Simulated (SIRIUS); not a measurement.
# AlAs (Fm-3m) in SIRIUS: equation of state, part 2 of 2

SIRIUS 7.10.0. Earlier steps stand in the parts before.

### 5 Single point, PBEsol, 18.95 Å³/atom (volume scaled by 1.02)

Contents of sirius.json:

```json
{
  "control": {
    "processing_unit": "cpu",
    "verbosity": 2,
    "num_bands_to_print": 16,
    "print_forces": true,
    "print_stress": true
  },
  "parameters": {
    "electronic_structure_method": "pseudopotential",
    "xc_functionals": ["XC_GGA_X_PBE_SOL", "XC_GGA_C_PBE_SOL"],
    "gk_cutoff": 9.2,
    "pw_cutoff": 18.4,
    "ngridk": [9, 9, 9],
    "shiftk": [0, 0, 0],
    "smearing": "fermi_dirac",
    "smearing_width": 0.0018374661,
    "num_bands": 16,
    "num_mag_dims": 0,
    "num_dft_iter": 100,
    "energy_tol": 1e-08,
    "density_tol": 1e-06
  },
  "iterative_solver": {
    "type": "davidson",
    "min_tolerance": 1e-09,
    "tolerance_scale": [0.1, 0.25]
  },
  "mixer": {
    "type": "anderson",
    "beta": 0.7,
    "max_history": 8
  },
  "settings": {
    "tol_ne": 1e-10,
    "pseudo_grid_cutoff": 6.5
  },
  "unit_cell": {
    "lattice_vectors": [
      [0.0, 0.707106781187, 0.707106781187],
      [0.707106781187, 0.0, 0.707106781187],
      [0.707106781187, 0.707106781187, 0.0]
    ],
    "lattice_vectors_scale": 7.1248110443,
    "atom_coordinate_units": "lattice",
    "atom_types": ["As", "Al"],
    "atom_files": {
      "As": "As.json",
      "Al": "Al.json"
    },
    "atoms": {
      "As": [
        [0.0, 0.0, 0.0]
      ],
      "Al": [
        [0.5, 0.5, 0.5]
      ]
    }
  }
}
```

Potentials or basis: PseudoDojo 0.4.1 PBEsol standard (scalar relativistic).

On the command line:

```console
$ upf_to_json As.upf
$ upf_to_json Al.upf
$ OMP_NUM_THREADS=1 sirius.scf --input=sirius.json --output=out.json --task=0
```

The log of the run:

```text
[info] SIRIUS version : 7.10.0
[info] number of MPI ranks           : 1
[info] MPI grid                      : 1 1
[info] maximum number of OMP threads : 1
[fft] FFT context for density and potential
[fft] =====================================
[fft]   comm size                             : 1
[fft]   plane wave cutoff                     : 18.4
[fft]   grid size                             : 45 45 45   total : 91125
[fft]   grid limits                           : -22 22   -22 22   -22 22
[fft]   number of G-vectors within the cutoff : 13407
[fft]   local number of G-vectors             : 13407
[fft]   number of G-shells                    : 736
[fft] FFT context for coarse grid
[fft] =====================================
[fft]   comm size                             : 1
[fft]   plane wave cutoff                     : 18.4
[fft]   grid size                             : 45 45 45   total : 91125
[fft]   grid limits                           : -22 22   -22 22   -22 22
[fft]   number of G-vectors within the cutoff : 13407
[fft]   local number of G-vectors             : 13407
[fft]   number of G-shells                    : 736
[unit cell] lattice vectors
[unit cell]   a1 :       0.0000000000      5.0380022041      5.0380022041
[unit cell]   a2 :       5.0380022041      0.0000000000      5.0380022041
[unit cell]   a3 :       5.0380022041      5.0380022041      0.0000000000
[unit cell] reciprocal lattice vectors
[unit cell]   b1 :      -0.6235790550      0.6235790550      0.6235790550
[unit cell]   b2 :       0.6235790550     -0.6235790550      0.6235790550
[unit cell]   b3 :       0.6235790550      0.6235790550     -0.6235790550
[unit cell] unit cell volume :       255.74376540 [a.u.^3]
[unit cell] 1/sqrt(omega)    :         0.06253130
[unit cell] MT volume        :         0.00000000 ( 0.00%)
[unit cell] IT volume        :       255.74376540 (100.00%)
[unit cell] number of atom types : 2
[unit cell] type id : 0 symbol : As mt_radius :  13.410000 num_atoms : 1
[unit cell] type id : 1 symbol : Al mt_radius :  18.750000 num_atoms : 1
[unit cell] total number of atoms : 2
[unit cell] number of symmetry classes : 2
[unit cell] number of PAW atoms : 0
[unit cell] atom id  type id  class id             position                      vector_field
[unit cell] ------------------------------------------------------------------------------------------
[unit cell]      0        0        0      0.00000   0.00000   0.00000      0.00000   0.00000   0.00000
[unit cell]      1        1        1      0.50000   0.50000   0.50000      0.00000   0.00000   0.00000
[unit cell] atom id         position (Cartesian, a.u.)
[unit cell] ---------------------------------------------
[... 342 lines left out ...]
[find] one-electron contribution      :     -59.83115953 (Ha),    -119.66231905 (Ry)
[find] hartree contribution           :      34.26034150
[find] xc contribution                :     -24.59360537
[find] ewald contribution             :     -58.10506018
[find] PAW contribution               :       0.00000000
[find] smearing (-TS)                 :      -0.00029593
[find] SCF correction                 :       0.00000203
[find] Total energy                   :    -108.26948154 (Ha),    -216.53896308 (Ry)
[find] Free energy (E-TS)             :    -108.26977747 (Ha),    -216.53955493 (Ry)
[find] band gap (eV)                  :       0.00000000
[find] Efermi                         :       0.33275701
[ground_state] === stress tensor components [kbar] ===
[ground_state] === stress_kin ===
[ground_state] -59028.264894   -0.000000   -0.000000
[ground_state]    -0.000000-59028.264894    0.000000
[ground_state]    -0.000000    0.000000-59028.264894
[ground_state] === stress_har ===
[ground_state] -13137.810202   -0.000000    0.000000
[ground_state]    -0.000000-13137.810202    0.000000
[ground_state]     0.000000    0.000000-13137.810202
[ground_state] === stress_ewald ===
[ground_state] 22281.542416    0.000000   -0.000000
[ground_state]     0.00000022281.542416   -0.000000
[ground_state]    -0.000000   -0.00000022281.542416
[ground_state] === stress_vloc ===
[ground_state]   799.839915    0.000000   -0.000000
[ground_state]     0.000000  799.839915   -0.000000
[ground_state]    -0.000000   -0.000000  799.839915
[ground_state] === stress_xc ===
[ground_state] -8505.073191   -0.000000    0.000000
[ground_state]    -0.000000-8505.073191    0.000000
[ground_state]     0.000000    0.000000-8505.073191
[ground_state] === stress_core ===
[ground_state] 15224.781401    0.000000   -0.000000
[ground_state]     0.00000015224.781401   -0.000000
[ground_state]    -0.000000   -0.00000015224.781401
[ground_state] === stress_nonloc ===
[ground_state] 42404.933760    0.000000   -0.000000
[ground_state]     0.00000042404.933760   -0.000000
[ground_state]    -0.000000   -0.00000042404.933760
[ground_state] === stress_us_nl ===
[ground_state] 42404.933760    0.000000   -0.000000
[ground_state]     0.00000042404.933760   -0.000000
[ground_state]    -0.000000   -0.00000042404.933760
[ground_state] === stress_total ===
[ground_state]    39.949204    0.000000   -0.000000
[ground_state]     0.000000   39.949204   -0.000000
[ground_state]    -0.000000   -0.000000   39.949204
[ground_state] ==== total Forces in Ha/bohr =====
[ground_state] atom:    0, force:       0.0000000      0.0000000      0.0000000
[ground_state] atom:    1, force:       0.0000000      0.0000000      0.0000000
[ground_state] ==== ultrasoft contribution from Qij =====
[ground_state] atom:    0, force:       0.0000000      0.0000000      0.0000000
[ground_state] atom:    1, force:       0.0000000      0.0000000      0.0000000
[ground_state] ==== non-local contribution from Beta-projector =====
[ground_state] atom:    0, force:       0.0000000      0.0000000      0.0000000
[ground_state] atom:    1, force:       0.0000000      0.0000000      0.0000000
[ground_state] ==== contribution from local potential =====
[ground_state] atom:    0, force:       0.0000000      0.0000000      0.0000000
[ground_state] atom:    1, force:       0.0000000      0.0000000      0.0000000
[ground_state] ==== contribution from core density =====
[ground_state] atom:    0, force:       0.0000000      0.0000000      0.0000000
[ground_state] atom:    1, force:       0.0000000      0.0000000      0.0000000
[ground_state] ==== Ewald forces from ions =====
[ground_state] atom:    0, force:       0.0000000      0.0000000      0.0000000
[ground_state] atom:    1, force:       0.0000000      0.0000000      0.0000000
[~DFT_ground_state] local op. applied: 14759
[~DFT_ground_state] evp. work count: 3680.28
[~DFT_ground_state] number of iterative solver steps: 1409
```

Wall time 48 s (1 thread of Arm Neoverse V1, shared host); peak memory 0.4 GiB.

What came out:

```yaml
Free_energy: -2946.1707 eV
Pressure: -4.0 GPa
Band_gap_on_the_k_mesh: none (metal or under the smearing width)
```

### 6 Single point, PBEsol, 19.32 Å³/atom (volume scaled by 1.04)

Changes to sirius.json since step 5:

```diff
@@ -43,3 +43,3 @@
     ],
-    "lattice_vectors_scale": 7.1248110443,
+    "lattice_vectors_scale": 7.1710773474,
     "atom_coordinate_units": "lattice",
```

Potentials or basis: PseudoDojo 0.4.1 PBEsol standard (scalar relativistic).

On the command line:

```console
$ upf_to_json As.upf
$ upf_to_json Al.upf
$ OMP_NUM_THREADS=1 sirius.scf --input=sirius.json --output=out.json --task=0
```

It took 51 s on 1 thread of Arm Neoverse V1, shared host; peak memory 0.41 GiB.

It converged, with:

* Free energy: -2946.1491 eV
* Pressure: -5.3 GPa
* Band gap on the k mesh: none (metal or under the smearing width)

### 7 Single point, PBEsol, 19.69 Å³/atom (volume scaled by 1.06)

Changes to sirius.json since step 6:

```diff
@@ -43,3 +43,3 @@
     ],
-    "lattice_vectors_scale": 7.1710773474,
+    "lattice_vectors_scale": 7.2167542308,
     "atom_coordinate_units": "lattice",
```

On the command line:

```console
$ upf_to_json As.upf
$ upf_to_json Al.upf
$ OMP_NUM_THREADS=1 sirius.scf --input=sirius.json --output=out.json --task=0
```

Run time: 51 s. Hardware: 1 thread of Arm Neoverse V1, shared host; peak memory 0.43 GiB.

Results (log left out):

```yaml
Free_energy: -2946.1218 eV
Pressure: -6.5 GPa
Band_gap_on_the_k_mesh: none (metal or under the smearing width)
```

### 8 Equation of state, PBEsol

This step only gathers the single runs of the series.

What came out:

| Item | Value |
| --- | --- |
| Equilibrium volume | 18.03 Å³/atom |
| Bulk modulus | 90 GPa |
| Pressure derivative of the bulk modulus | 4.6 |

Energy against volume, from the lowest point:
```
volume (Å³/atom)  energy (meV/atom)
          17.462               4.73
          17.834               0.09
          18.206               0.00
          18.577               3.97
          18.949              11.56
          19.320              22.36
          19.692              36.03
```
